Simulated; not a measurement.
# Zn (P6_3/mmc): notebook, part 2 of 2

The steps go on from the part before.

## (3) Relaxation of cell and atoms, PBEsol, target pressure 20 GPa, at which the enthalpy is minimised

Contents of input.yaml:

```yaml
crystal:
  lattice:
    - [2.67, 0.0, 0.0]
    - [-1.335, 2.3122878281, 0.0]
    - [0.0, 0.0, 4.966]
  atoms:
    - { symbol: Zn, position: [0.6666666667, 0.3333333333, 0.75] }
    - { symbol: Zn, position: [0.3333333333, 0.6666666667, 0.25] }
hamiltonian:
  xc: pbesol
  pseudopotentials: { kind: paw }
kpoints:
  mp_grid: { grid: [11, 11, 6] }
scf:
  occupations: { method: fermi_dirac, width: 0.05 }
output:
  forces: true
  stress: true
  eigenvalues: true
  write_density: true
  write_potential: true
  elf: true
  volumetric_format: npy
relax:
  f_tol: 0.01
  max_steps: 40
  cell: { stress_tol: 0.05, p_target: 20.0 }
```

Potentials or basis: built-in PAW.

Run with:

```
$ dft run input.yaml --threads 2 --pin off --max-ram 5632MiB --backend cpu --events-out ev --progress --plain --runs-dir out
```

Standard output:

```text
Warning: RAYON_NUM_THREADS=2 ignored (pool sized by the plan → 2); use --threads N
Engine: dft, aarch64-unknown-linux-gnu
Pseudopotentials: kind: paw
Pseudopotential: Zn, paw, valence charge 12, recommended cutoff 420 eV (normal), Zn.paw
Functional definition: PBEsol
  exchange = pbesol_x
  correlation = pbesol_c
Crystal: 2 atoms, lattice volume = 30.659 Å³
Basis set: ecut = 420 eV, 623 PW (Γ), exchange–correlation on 36×36×72 points (8 copies of the dense FFT grid, shifted against one another)
Bands: 16, of which v1, the nominal top of the filled ones, is band 12 counted from 1 (11 counted from 0)
Symmetry: 24 space group operations
Space group: P63/mmc (ITA 194), of the structure as read, at distance tolerance 3.1e-5 Å
k-points: 64 of 726
Non-local potential: Zn, projectors of the file, l = 0: 2, l = 1: 2, l = 2: 3, l = 3: 1
PAW form: soft (Blöchl's): semilocal exchange-correlation on the pseudo side does not see the compensation charge
PAW frozen core: Zn, regenerated for the run's functional, and the local potential with it (the file was generated under x = pbe(κ = 0.804, μ = 0.2195149727645171), c = pbe(β = 0.06672455060314922))
PAW one-centre angular grid: Zn, 590 points (default); XC on 64 Gauss nodes
Initial density: superposition of atomic densities (neutral atoms: chi_scale 0, normalization atom), corrected by the library's trained network
Initial wavefunctions: pseudopotential atomic-orbital guess
Functional: x = pbesol(κ = 0.804, μ = 0.12345679012345678), c = pbesol(β = 0.046)
SCF iter   1: F=—  HF=-6561.755543 eV  |F-HF|=—  |Δ(HF+E_count)|=         —  Δρ=4.64e-3  dr2=3.51e-3  ethr=1.77e-3  ⟨swp⟩=5.1  Hψ=5117  notcnv=0
preconditioner: auto → none  [metal: Δε(μ)=0.048 eV  Ē_g=12.952 eV  σ=0.050 eV  W_gap=0.22  n_scr=4 (ndim 8)  ℏωp=32.9 eV  f_vac=0.000  D(μ)=0.60/eV (n_scr^D=2)  sad-step TF]
[... 108 lines left out ...]
  E_vxc        = -111.727845  (∫ρ·V_xc dr)
  E_paw        = -3571.763914  (= ΣΔE_a)
  E_vpaw       = -775.090844  (= ΣTr[D̂ρ^β])
  E_aug_tail   = -0.000766  (compensation charges beyond the density's cutoff)
  E_ewald      = -2613.060665
  E_core_change = 1.594710  (= ΣΔE_core)
  E_smearing   = -0.003096  (= −TS)
  E_closure    = -0.000000  (closes the sum)
  Σ components = -6561.617401   (vs F -6561.617401, Δ=0.00e0)
--- Forces (eV/Å), atoms counted from 1 ---
  atom   1  Zn     0.00000000     0.00000000    -0.00000000
  atom   2  Zn     0.00000000    -0.00000000     0.00000000
  max |Σ_I F_I| component: 7.40e-17 eV/Å
--- Stress (GPa, compression-positive) ---
       20.008235      -0.000000      -0.000000
        0.000000      20.008235       0.000000
       -0.000000       0.000000      19.964283
  P = ⅓ Tr σ = 19.9936 GPa (199.936 kbar)
--- Band table (eV; the first three rows and the last of 64) ---
  k-point 0: bands = ["2.3660", "5.2175", "6.4064", "6.5079", "6.5079", "6.6382", "6.6382", "6.8785", "6.8785", "7.3983", "7.3983", "10.6248", "13.5930", "32.7951", "32.7951", "33.7010"]
  k-point 1: bands = ["2.6055", "5.2000", "6.3827", "6.4832", "6.4832", "6.6093", "6.6093", "6.9471", "6.9471", "7.3841", "7.3841", "9.1087", "15.5992", "31.5282", "33.0407", "33.0407"]
  k-point 2: bands = ["3.2966", "5.0219", "6.3462", "6.4610", "6.4610", "6.5436", "6.5436", "7.0892", "7.0892", "7.3068", "7.3318", "7.3318", "18.9846", "27.0803", "33.7409", "33.7409"]
  k-point 63: bands = ["5.8659", "5.8659", "6.1637", "6.1637", "6.5013", "6.5013", "6.9065", "6.9065", "7.4314", "7.4314", "14.4684", "14.4684", "16.2311", "16.2311", "18.4752", "18.4752"]
--- Relaxed structure (7 steps of the walk, 7 accepted, 1 SCFs on fresh bases) ---
  F+E_penalty+E_count = -6561.61740107 eV   max|allowed force component| = 2.035e-16 eV/Å   (the final SCF, on the basis selected at the relaxed cell)
  cell:  # Å, volume = 24.0739 Å³
    - [2.5576482516591343, 2.1872146756263156e-33, 4.9289344802846575e-33]
    - [-1.2788241258295672, 2.2149883598816653, -2.8438967933437123e-33]
    - [8.760006750329073e-33, -2.852095221037373e-33, 4.249460923473911]
  atoms:
    - { symbol: Zn, position: [0.6666666666666667, 0.33333333333333337, 0.7499999999999999] }
    - { symbol: Zn, position: [0.33333333333333337, 0.6666666666666667, 0.25] }
```

rho_z.tsv:

```text
# z_ang	rho[e/angstrom^3]
# format = dft-planar-average/11
# lattice	2.557648252	0.000000000	0.000000000
# lattice	-1.278824126	2.214988360	-0.000000000
# lattice	0.000000000	-0.000000000	4.249460923
# sites	2
# site	30	1.278824126	0.738329453	3.187095693
# site	30	0.000000000	1.476658907	1.062365231
0.000000	2.452940e-1
0.141649	2.596287e-1
0.283297	3.081454e-1
0.424946	4.086019e-1
0.566595	6.244257e-1
0.708243	1.106569e0
[... 22 lines left out ...]
3.966164	3.081454e-1
4.107812	2.596287e-1
```

v_z.tsv:

```text
# z_ang	v_es[eV]	v_tot[eV]
# format = dft-planar-average/11
# xc	pbesol
# density_cutoff_ev	1680
# datasets	Zn=:simpson_from_first_knot:soft:shift=-765113
# lattice	2.557648252	0.000000000	0.000000000
# lattice	-1.278824126	2.214988360	-0.000000000
# lattice	0.000000000	-0.000000000	4.249460923
# sites	2
# site	30	1.278824126	0.738329453	3.187095693
# site	30	0.000000000	1.476658907	1.062365231
0.000000	1.340423e1	3.104716e0
0.141649	1.274026e1	2.334360e0
0.283297	1.066180e1	-1.025561e-1
0.424946	7.684194e0	-3.891090e0
0.566595	4.568518e0	-8.185985e0
0.708243	1.737513e0	-1.220286e1
[... 22 lines left out ...]
3.966164	1.066180e1	-1.025561e-1
4.107812	1.274026e1	2.334360e0
```

Wall time 10 s (2 threads of Arm Neoverse V2, shared host); peak memory 0.32 GiB.

What came out:

```yaml
Free_energy: -6561.6174 eV
Relaxed_volume: 12.04 Å³/atom
Relaxed_cell: a = 2.558 Å, b = 2.558 Å, c = 4.249 Å, α = 90.00°, β = 90.00°, γ = 120.00°
Space_group_after_relaxing_to_0.05_Å: P6_3/mmc (No. 194)
Energy_change_on_relaxing_the_enthalpy_is_what_falls: +68.5 meV/atom
Ionic_steps: 8
Pressure_after_relaxing: 20.0 GPa
Band_gap_on_the_k_mesh: none (metal or under the smearing width)
```

Step by step:
```tsv
step	energy change (eV)	largest force (eV/Å)	volume (Å³)
1	0.0000	0.0000	30.66
2	-0.0321	0.0000	27.13
3	0.1112	0.0000	24.59
4	0.1749	0.0000	23.82
5	0.1930	0.0000	23.66
6	0.1382	0.0000	24.04
7	0.1342	0.0000	24.07
8	0.1370	0.0000	24.07
```

Final structure:
```
Zn
1.0
     2.55765    0.00000    0.00000
    -1.27882    2.21499    0.00000
     0.00000    0.00000    4.24946
Zn
2
Direct
  0.66667 0.33333 0.75000
  0.33333 0.66667 0.25000
```

Caveat: the volume moved by over 15 %; the plane-wave basis is chosen anew once the cell has moved, so the energies of steps on either side of that aren't comparable; the PAW data sets come from PBE, with cores solved anew for the run's functional, which leaves a small shift of forces and pressure.

## (4) Relaxation of cell and atoms, PBEsol, target pressure 30 GPa, at which the enthalpy is minimised

Edit input.yaml of step 3 so:

```diff
@@ -26,2 +26,2 @@
   max_steps: 40
-  cell: { stress_tol: 0.05, p_target: 20.0 }
+  cell: { stress_tol: 0.05, p_target: 30.0 }
```

Run with:

```
$ dft run input.yaml --threads 2 --pin off --max-ram 5632MiB --backend cpu --events-out ev --progress --plain --runs-dir out
```

Wall time 10 s (2 threads of Arm Neoverse V2, shared host); peak memory 0.32 GiB.

The run converged. Its results:

| Property | Result |
| --- | --- |
| Free energy | -6561.4394 eV |
| Relaxed volume | 11.46 Å³/atom |
| Relaxed cell | a = 2.514 Å, b = 2.514 Å, c = 4.190 Å, α = 90.00°, β = 90.00°, γ = 120.00° |
| Space group after relaxing (to 0.05 Å) | P6_3/mmc (No. 194) |
| Energy change on relaxing (the enthalpy is what falls) | +157.5 meV/atom |
| Ionic steps | 8 |
| Pressure after relaxing | 30.0 GPa |
| Band gap on the k mesh | none (metal or under the smearing width) |

The path:
```csv
step,energy change (eV),largest force (eV/Å),volume (Å³)
1,0.0000,0.0000,30.66
2,-0.0242,0.0000,26.94
3,0.1785,0.0000,24.12
4,0.3819,0.0000,22.61
5,0.3369,0.0000,22.79
6,0.2929,0.0000,23.02
7,0.3115,0.0000,22.92
8,0.3150,0.0000,22.92
```

Final structure:
```
CELL_PARAMETERS angstrom
2.51356 0.00000 0.00000
-1.25678 2.17681 0.00000
0.00000 0.00000 4.18952
ATOMIC_POSITIONS crystal
Zn 0.66667 0.33333 0.75000
Zn 0.33333 0.66667 0.25000
```

Levels at points of the mesh, in eV from the Fermi level:
| k point | band 10 | band 11 | band 12 | band 13 | band 14 | band 15 |
| --- | --- | --- | --- | --- | --- | --- |
| (0.00, 0.00, 0.00) | -8.02 | -8.02 | -4.98 | -1.65 | 18.21 | 18.21 |
| (0.00, 0.00, -0.50) | -8.21 | -8.21 | -8.21 | 7.74 | 7.74 | 19.50 |

Caveat: the volume moved by over 15 %; the plane-wave basis is chosen anew once the cell has moved, so the energies of steps on either side of that aren't comparable; the PAW data sets come from PBE, with cores solved anew for the run's functional, which leaves a small shift of forces and pressure.

## (5) Summary

```tsv
cell	target pressure (GPa)	gap on the mesh (eV)	pressure (GPa)
relaxed to 10 GPa	10	none	10.0
relaxed to 20 GPa	20	none	20.0
relaxed to 30 GPa	30	none	30.0
```

Alike in all rows: task relaxation of cell and atoms; level PBEsol; potentials or basis built-in PAW; no spin polarisation; k mesh 11 × 11 × 6; cutoff (eV) 420; smearing fermi-dirac 0.05 eV.

Caveats: the volume moved by over 15 %; the plane-wave basis is chosen anew once the cell has moved, so the energies of steps on either side of that aren't comparable; the PAW data sets come from PBE, with cores solved anew for the run's functional, which leaves a small shift of forces and pressure.

Total energies depend on the potentials used, so only differences within one code and one set of settings carry meaning.
